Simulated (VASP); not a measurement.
# Ca3SnO (Pm-3m) in VASP: single point with PBEsol

Aim: the single point of Ca3SnO with PBEsol.

Everything below comes from runs of VASP 6.6.1. Logs are shortened: lines on timing, memory, paths and dates and some standing lists are left out, and cuts for length are marked.

## Step 1: Starting point

Symmetry: Pm-3m, No. 221, cubic system. Conventional cell: a = 4.834 Å, b = 4.834 Å, c = 4.834 Å, α = 90.00°, β = 90.00°, γ = 90.00°. Around Ca (site symmetry 4/mmm) lie 2 O at 2.42 Å. Around Sn (site symmetry m-3m) lie 12 Ca at 3.42 Å. O (site symmetry m-3m) has 6 Ca at 2.42 Å as nearest neighbours.

## Step 2: Single point, PBEsol

The input, INCAR:

```
PREC = Accurate
ENCUT = 520
EDIFF = 1E-6
ISMEAR = 0
SIGMA = 0.1
LREAL = F
LASPH = T
NELM = 60
ALGO = Normal
ISIF = 2
LWAVE = F
LCHARG = F
GGA = PS
NBANDS = 33
```

The input, KPOINTS:

```
regular mesh
0
Gamma
  4 4 4
```

The input, POSCAR:

```
Ca3SnO
1.0
    4.8340000000      0.0000000000      0.0000000000
    0.0000000000      4.8340000000      0.0000000000
    0.0000000000      0.0000000000      4.8340000000
Ca Sn O
3 1 1
Direct
    0.0000000000      0.5000000000      0.5000000000
    0.5000000000      0.0000000000      0.5000000000
    0.5000000000      0.5000000000      0.0000000000
    0.0000000000      0.0000000000      0.0000000000
    0.5000000000      0.5000000000      0.5000000000
```

Potentials or basis: VASP PAW PBE potentials, release 64 (Ca_sv, Sn_d, O).

Run with:

```bash
cat potpaw_PBE.64/Ca_sv/POTCAR potpaw_PBE.64/Sn_d/POTCAR potpaw_PBE.64/O/POTCAR > POTCAR
mpirun -np 1 vasp_std > vasp.out
```

OUTCAR:

```text
PREC = Accurate
   ENCUT = 520
   EDIFF = 1E-6
   ISMEAR = 0
   LREAL = F
   LASPH = T
   NELM = 60
   ISIF = 2
   GGA = PS

 ion  position               nearest neighbor table
   1  0.000  0.500  0.500-   5 2.42   5 2.42   4 3.42   4 3.42   4 3.42   4 3.42
   2  0.500  0.000  0.500-   5 2.42   5 2.42   4 3.42   4 3.42   4 3.42   4 3.42
   3  0.500  0.500  0.000-   5 2.42   5 2.42   4 3.42   4 3.42   4 3.42   4 3.42
   4  0.000  0.000  0.000-   1 3.42   2 3.42   3 3.42   1 3.42   2 3.42   1 3.42   3 3.42   1 3.42
                             2 3.42   3 3.42   2 3.42   3 3.42
   5  0.500  0.500  0.500-   1 2.42   2 2.42   3 2.42   3 2.42   2 2.42   1 2.42

  LATTYP: Found a simple cubic cell.
 ALAT       =     4.8340000000

  Lattice vectors:

 A1 = (   4.8340000000,   0.0000000000,   0.0000000000)
 A2 = (   0.0000000000,   4.8340000000,   0.0000000000)
 A3 = (   0.0000000000,   0.0000000000,   4.8340000000)

Analysis of symmetry for initial positions (statically):
=====================================================================
 Subroutine PRICEL returns:
 Original cell was already a primitive cell.

 Routine SETGRP: Setting up the symmetry group for a
 simple cubic supercell.

 Subroutine GETGRP returns: Found 48 space group operations
 (whereof 48 operations were pure point group operations)
 out of a pool of 48 trial point group operations.

The static configuration has the point symmetry O_h .

Analysis of symmetry for dynamics (positions and initial velocities):
=====================================================================
 Subroutine PRICEL returns:
 Original cell was already a primitive cell.

 Routine SETGRP: Setting up the symmetry group for a
 simple cubic supercell.

 Subroutine GETGRP returns: Found 48 space group operations
 (whereof 48 operations were pure point group operations)
 out of a pool of 48 trial point group operations.

The dynamic configuration has the point symmetry O_h .

 Subroutine INISYM returns: Found 48 space group operations
 (whereof 48 operations are pure point group operations),
 and found     1 'primitive' translations

----------------------------------------------------------------------------------------

                                     Primitive cell
[... 81 lines left out ...]
   NELM   =     60;   NELMIN=  2; NELMDL= -5     # of ELM steps
   EDIFF  = 0.1E-05   stopping-criterion for ELM
   LREAL  =      F    real-space projection
   EDIFFG = 0.1E-04   stopping-criterion for IOM
   NSW    =      0    number of steps for IOM
   IBRION =     -1    ionic relax: 0-MD 1-quasi-New 2-CG
   NFREE  =      0    steps in history (QN), initial steepest desc. (CG)
   ISIF   =      2    stress and relaxation
   ISYM   =      2    0-nonsym 1-usesym 2-fastsym
   POTIM  = 0.5000    time-step for ionic-motion
   TEBEG  =    0.0;   TEEND  =   0.0 temperature during run
   PSTRESS=    0.0 pullay stress
   NELECT =      50.0000    total number of electrons
   NUPDOWN=      -1.0000    fix difference up-down
   EMIN   =  10.00;   EMAX   =-10.00  energy-range for DOS
   EFERMI =   0.00;   METHOD = LEGACY
   ISMEAR =     0;   SIGMA  =   0.10  broadening in eV -4-tet -1-fermi 0-gaus
   EFERMI_NEDOS =   21; number of points for ismear=-14 and -15
   IALGO  =     38    algorithm
   IMIX   =      4    mixing-type and parameters
     AMIX     =   0.40;   BMIX     =  1.00
     AMIX_MAG =   1.60;   BMIX_MAG =  1.00
  volume/ion in A,a.u.               =      22.59       152.46
  Fermi-wavevector in a.u.,A,eV,Ry     =   1.247646  2.357710 21.179122  1.556622
  Thomas-Fermi vector in A             =   2.381769
   LORBIT       =      0    0 simple, 1 ext, 2 COOP (PROOUT), +10 PAW based schemes
   GGA     = PS    functional components
   LHFCALC =     F    Hartree Fock is set to
   AEXX    =    0.0000 exact exchange contribution
   IVDW    =     0    specifies the selected vdW correction
   LEPSILON=     F    determine dielectric tensor
   LRPA    =     F    only Hartree local field effects (RPA)
 non-spin polarized calculation
 Gauss-broadening in eV      SIGMA  =   0.10
  energy-cutoff  :      520.00
  volume of cell :      112.96
 maximum number of plane-waves:      3112
 NGX is ok and might be reduce to    36
   NGX = 17   NGY = 17   NGZ = 17

 number of electron      50.0000001 magnetization

 Free energy of the ion-electron system (eV)
  ---------------------------------------------------
  ext. energy  EPLUGINS =         0.00000000
  ---------------------------------------------------
  free energy    TOTEN  =       -24.26395133 eV

  energy without entropy =      -24.26081161  energy(sigma->0) =      -24.26238147

 E-fermi :   5.0689     XC(G=0):  -9.8088

 val. band max:        4.9660292308   @ k =   0.0000   0.0000   0.0000
 cond. band min:       5.0901628294   @ k =   0.0000   0.0000   0.0000
 fundamental gap:      0.1241335986
 Fermi energy:         5.0689124302

 k-point     1 :       0.0000    0.0000    0.0000
  band No.  band energies     occupation
      1     -36.1179      2.00000
      2     -36.0308      2.00000
      3     -36.0308      2.00000
      4     -17.4174      2.00000
      5     -17.4174      2.00000
      6     -17.4174      2.00000
[... 349 lines left out ...]
     32       8.6982      0.00000
     33       9.1030      0.00000

------------------------ aborting loop because EDIFF is reached ----------------------------------------

  FORCE on cell =-STRESS in cart. coord.  units (eV):
  Direction    XX          YY          ZZ          XY          YZ          ZX
  --------------------------------------------------------------------------------------
  -------------------------------------------------------------------------------------
  Total       -1.3777099     -1.3777099     -1.3777099      0.0000000      0.0000000     -0.0000000
  in kB      -19.5410731    -19.5410731    -19.5410731      0.0000000      0.0000000     -0.0000000
  external PRESSURE =     -19.5410731 kB  Pullay stress =       0.0000000 kB

 VOLUME and BASIS-vectors are now :
 -----------------------------------------------------------------------------
  energy-cutoff  :      520.00
  volume of cell :      112.96
      direct lattice vectors                 reciprocal lattice vectors
     4.834000000  0.000000000  0.000000000     0.206868018  0.000000000  0.000000000
     0.000000000  4.834000000  0.000000000     0.000000000  0.206868018  0.000000000
     0.000000000  0.000000000  4.834000000     0.000000000  0.000000000  0.206868018

 POSITION                                       TOTAL-FORCE (eV/Angst)
 -----------------------------------------------------------------------------------
      0.00000      2.41700      2.41700         0.000000      0.000000      0.000000
      2.41700      0.00000      2.41700         0.000000      0.000000      0.000000
      2.41700      2.41700      0.00000         0.000000      0.000000      0.000000
      0.00000      0.00000      0.00000         0.000000      0.000000      0.000000
      2.41700      2.41700      2.41700         0.000000      0.000000      0.000000
 -----------------------------------------------------------------------------------
    total drift:                                0.000000      0.000000      0.000000

  FREE ENERGIE OF THE ION-ELECTRON SYSTEM (eV)
  ---------------------------------------------------
  free  energy   TOTEN  =       -24.2639513283 eV

  energy  without entropy=      -24.2608116134  energy(sigma->0) =      -24.26238147
```

OSZICAR:

```text
N       E                     dE             d eps       ncg     rms          rms(c)
DAV:   1     0.573373759728E+03    0.57337E+03   -0.24531E+04   660   0.174E+03
DAV:   2     0.400594481247E+02   -0.53331E+03   -0.51638E+03   678   0.501E+02
DAV:   3    -0.221223866034E+02   -0.62182E+02   -0.60937E+02  1007   0.153E+02
DAV:   4    -0.260322736371E+02   -0.39099E+01   -0.38725E+01   920   0.353E+01
DAV:   5    -0.263227456470E+02   -0.29047E+00   -0.29030E+00  1159   0.779E+00    0.993E+00
DAV:   6    -0.243812129408E+02    0.19415E+01   -0.11689E+01   902   0.142E+01    0.487E+00
DAV:   7    -0.243082294639E+02    0.72983E-01   -0.11386E+00   848   0.518E+00    0.263E+00
DAV:   8    -0.242680121065E+02    0.40217E-01   -0.21759E-01   848   0.294E+00    0.568E-01
DAV:   9    -0.242633861033E+02    0.46260E-02   -0.50275E-02  1040   0.911E-01    0.194E-01
DAV:  10    -0.242638882263E+02   -0.50212E-03   -0.59225E-03   880   0.379E-01    0.496E-02
DAV:  11    -0.242639974756E+02   -0.10925E-03   -0.55841E-04   928   0.126E-01    0.516E-02
DAV:  12    -0.242639499151E+02    0.47561E-04   -0.21079E-04   816   0.552E-02    0.114E-02
DAV:  13    -0.242639510911E+02   -0.11760E-05   -0.19932E-05   808   0.216E-02    0.215E-03
DAV:  14    -0.242639513283E+02   -0.23718E-06   -0.11921E-06   648   0.564E-03
   1 F= -.24263951E+02 E0= -.24262381E+02  d E =-.313971E-02
```

stdout:

```text
POSCAR found type information on POSCAR CaSnO
 POSCAR found :  3 types and       5 ions
 scaLAPACK will be used
 -----------------------------------------------------------------------------
|                                                                             |
|                                                                             |
|     You enforced a specific xc type in the INCAR file but a different       |
|     I HOPE YOU KNOW WHAT YOU ARE DOING!                                     |
|                                                                             |
 -----------------------------------------------------------------------------

 LDA part: xc-table for (Slater+PW92), standard interpolation
 POSCAR, INCAR and KPOINTS ok, starting setup
 FFT: planning ... GRIDC
 FFT: planning ... GRID_SOFT
 FFT: planning ... GRID
 WAVECAR not read
 entering main loop
```

Run time: 49 s. Hardware: 1 thread of AMD EPYC 7R43 (Zen 3), shared host; peak memory 0.18 GiB.

What came out:

```
Free energy            : -24.2640 eV
Pressure               : -2.0 GPa
Band gap on the k mesh : none (metal or under the smearing width)
```

Caveat: the PAW data sets were made with another functional, which shifts forces and pressure a little.
